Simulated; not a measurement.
# Cr$_{2}$B (I4/mcm): electronic heat capacity and spin susceptibility from the density of states

The calculation used DFT PBE, scalar-relativistic, plane waves, PAW.

Cutoff 420 eV; k points 10×10×10 on the computed 6-atom cell (Γ-centred); Gaussian smearing, width 0.10 eV; no spin polarisation.

Relaxed cell: I4/mcm, a = 5.135 Å, b = 5.135 Å, c = 4.275 Å, α = 90.00°, β = 90.00°, γ = 90.00°, 6 atoms in the primitive cell. Whether it is the stable form of this composition wasn't checked.

The density of states at the Fermi level is 4.602 states/eV in the cell of 6 atoms (2 formula units; both spins, tetrahedra on a 15×15×15 mesh).

Question: What Sommerfeld coefficient and Pauli susceptibility does this give?

Answer: Per formula unit N(E_F) = 2.301 states/eV. γ = (π²/3) k_B² N(E_F) N_A = 2.357 mJ/(mol K²) per state/eV, so γ = 5.4 mJ/(mol K²), a mole of formula units. χ_P = μ_B² N(E_F) N_A = 3.23×10⁻⁵ emu/mol per state/eV gives 7.4×10⁻⁵ emu/mol. This is the bare band result: a measured γ of the same phase is as a rule larger by a factor 1 + λ from phonons and spin fluctuations, the spin part of χ is larger by the Stoner factor, and a measured χ also holds orbital and core terms. N(E_F) at one energy is sensitive to the mesh where the density of states has sharp peaks.

A ferromagnetic start lost its moments in a first run, so spin was left out; other magnetic orders weren't tried.

Cost: 1 run of about 1.6 core-minutes, on Arm Neoverse V1 (shared hosts).